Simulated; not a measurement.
## Calculated Zr-91 nuclear quadrupole resonance for ZrO2

Cell: a structure deposited in the COD, taken as it stands.

```xyz
12
Lattice="5.2600 0.0000 0.0000 0.0000 5.0680 0.0000 0.0000 0.0000 5.0770" Properties=species:S:1:pos:R:3 pbc="T T T"
Zr    5.1022    3.7148    3.8077
Zr    0.1578    1.3532    1.2692
Zr    2.4722    1.3532    3.8077
Zr    2.7878    3.7148    1.2692
O     3.3611    4.7234    4.5388
O     1.8989    0.3446    2.0003
O     0.7311    0.3446    4.5388
O     4.5289    4.7234    2.0003
O     4.0555    2.3465    0.0000
O     1.2045    2.7215    2.5385
O     1.4255    2.7215    0.0000
O     3.8345    2.3465    2.5385
```

Sites (sets of like atoms) are named by element and the number of their first atom in this list.

Computed with an electronic-structure code: DFT, PBE, plane waves and PAW, scalar-relativistic, 420 eV cutoff, Γ-centred 4×5×5 k-points, Fermi–Dirac smearing 0.02 eV.

Zr-91: I = 5/2, Q = -176.0 mb (year-2017 value). Static lattice, zero field.

Task: At which frequencies do the Zr-91 NQR lines lie?

Result: For I = 5/2 and η = 0 the lines are 3|C_Q|/20 and twice that; η pulls their ratio below 2. At large η the states mix, and weaker lines appear at sums of the main ones; lines under 5 % of the strongest are left out.

```tsv
site	atoms	V_zz (10²¹ V/m²)	C_Q (MHz)	η	line frequencies (MHz)
Zr	1, 2, 3, 4	-4.35	18.5	0.88	4.53, 5.00, 9.52
```

At this cell the PBE pressure is 6 GPa, so with PBE the cell would grow if it were relaxed. Without spin–orbit coupling (the program notes it for Zr) the gradients can shift by some per cent, and by up to a factor of two, as the program warns.

Timing: the run behind this (12 atoms in its input) took 33 s of wall time on one thread of Arm Neoverse V1. Command: `dft run input.yaml --threads 1 --pin off --max-ram 2560MiB --backend cpu --events-out ev --progress --plain --runs-dir out`. The host was shared, and the program was a development build.
